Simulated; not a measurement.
Input and command of a calculation (plane waves; scalar-relativistic PAW potentials unless the input names others):

```yaml
crystal:
  lattice:
    - [-1.09504537, 1.09504537, 2.1572993]
    - [1.09504537, -1.09504537, 2.1572993]
    - [1.09504537, 1.09504537, -2.1572993]
  atoms:
    - { symbol: Sn, position: [0.0, 0.0, 0.0] }
    - { symbol: F, position: [0.2332365705, 0.2332365705, 0.0] }
    - { symbol: F, position: [0.7667634295, 0.7667634295, 0.0] }
    - { symbol: F, position: [0.5, 0.0, 0.5] }
    - { symbol: F, position: [0.0, 0.5, 0.5] }
basis:
  ecutwfc: 420
kpoints:
  mp_grid: { grid: [8, 8, 8] }
hamiltonian:
  xc: pbe
  dispersion: d3bj
scf:
  occupations: { method: gaussian, width: 0.02 }
  max_iter: 50
output:
  forces: true
  eigenvalues: true
  stress: true
```

```bash
dft run input.yaml --threads 1 --pin off --max-ram 2560MiB --backend cpu --events-out ev --progress --plain --runs-dir out
```

Abridged log:
```
Pseudopotentials: kind: paw
Pseudopotential: Sn, paw, valence charge 14, recommended cutoff 420 eV (normal)
Pseudopotential: F, paw, valence charge 7, recommended cutoff 420 eV (normal)
Functional definition: PBE
Crystal: 5 atoms, lattice volume = 10.347 Å³
Basis set: ecut = 420 eV, 211 PW (Γ), exchange–correlation on 36×36×36 points (8 copies of the dense FFT grid, shifted against one another)
Bands: 26, of which v1, the nominal top of the filled ones, is band 21 counted from 1 (20 counted from 0)
Symmetry: 16 space group operations
Space group: I4/mmm (ITA 139), of the structure as read, at distance tolerance 2.2e-5 Å
k-points: 59 of 512
Initial density: superposition of atomic densities (neutral atoms: chi_scale 0, normalization atom), corrected by the library's trained network
Initial wavefunctions: pseudopotential atomic-orbital guess
Functional: x = pbe(κ = 0.804, μ = 0.21951497), c = pbe(β = 0.06672455)
SCF iter   1: F=—  HF=-9255.129648 eV  |F-HF|=—  |Δ(HF+E_count)|=         —  Δρ=4.01e0  dr2=1.25e3  ethr=1.77e-3  ⟨swp⟩=32.3  Hψ=21365  notcnv=0  defer=2
SCF iter   2: F=—  HF=-8837.400790 eV  |F-HF|=—  |Δ(HF+E_count)|=    4.18e2  Δρ=8.19e-1  dr2=2.18e1  ethr=1.77e-3  ⟨swp⟩=32.7  Hψ=24281  notcnv=0  defer=106
SCF iter   3: F=—  HF=-8807.116572 eV  |F-HF|=—  |Δ(HF+E_count)|=    3.03e1  Δρ=4.62e-1  dr2=6.62e0  ethr=1.77e-3  ⟨swp⟩=24.9  Hψ=13565  notcnv=0  defer=86
SCF iter   4: F=—  HF=-8801.436205 eV  |F-HF|=—  |Δ(HF+E_count)|=    5.68e0  Δρ=2.02e-1  dr2=1.43e0  ethr=1.77e-3  ⟨swp⟩=11.3  Hψ=10428  notcnv=0  defer=61
SCF iter   5: F=—  HF=-8800.720704 eV  |F-HF|=—  |Δ(HF+E_count)|=   7.16e-1  Δρ=6.42e-2  dr2=1.41e-1  ethr=1.77e-3  ⟨swp⟩=8.5  Hψ=6519  notcnv=0  defer=59
SCF iter   6: F=—  HF=-8800.656675 eV  |F-HF|=—  |Δ(HF+E_count)|=   6.40e-2  Δρ=4.47e-3  dr2=1.42e-3  ethr=3.36e-4  ⟨swp⟩=10.3  Hψ=7263  notcnv=0  defer=67
SCF iter   7: F=—  HF=-8800.656413 eV  |F-HF|=—  |Δ(HF+E_count)|=   2.62e-4  Δρ=1.79e-3  dr2=8.93e-5  ethr=3.37e-6  ⟨swp⟩=10.9  Hψ=8720  notcnv=0  defer=66
SCF iter   8: F=—  HF=-8800.656118 eV  |F-HF|=—  |Δ(HF+E_count)|=   2.95e-4  Δρ=4.76e-4  dr2=1.29e-5  ethr=2.13e-7  ⟨swp⟩=7.3  Hψ=6535  notcnv=0  defer=58
SCF iter   9: F=—  HF=-8800.656112 eV  |F-HF|=—  |Δ(HF+E_count)|=   6.23e-6  Δρ=1.26e-4  dr2=9.48e-7  ethr=3.07e-8  ⟨swp⟩=6.6  Hψ=5359  notcnv=0  defer=57
SCF iter  10: F=-8800.656111 eV  HF=-8800.656112 eV  |F-HF|=2.60e-8  |Δ(HF+E_count)|=   3.33e-7  Δρ=2.64e-5  dr2=2.93e-8  ethr=2.38e-10  ⟨swp⟩=55.2  Hψ=29727  notcnv=0
Error: refused after 10 iterations: one_centre_occupation = 2.77e0 (threshold 2.00e0); read on the Sn atom at site 0 (counted from 0), in its partial waves of l = 2. The loop had accepted its state. The figure is how many electrons the atom's PAW partial-wave expansion lays in one spin orbital inside its sphere. Of a state that the partial waves describe, at an atom whose sphere does not reach far into another's, it is at most what a level can hold: about one, and more with the corrected tetrahedra; the threshold leaves room over one. Most likely the run has filled a ghost state, a level that  ...
```

Task: The run was meant for a cell not far from equilibrium. What is wrong with this input?

Result: The fault is a lattice far too small (lattice vectors times 0.529). Setting it back cures it. The SCF loop closed, but the program refused the state that it reached. A reference run of the cell with lattice vectors -2.0693 2.0693 4.0767; 2.0693 -2.0693 4.0767; 2.0693 2.0693 -4.0767 Å and the atoms in their places converged with pressure 0.01 GPa, largest force 0.001 eV/Å, gap on the mesh 3.22 eV.

Time: 4.3 s on 1 thread of Arm Neoverse V2, with other jobs on the host, peak memory 0.25 GiB.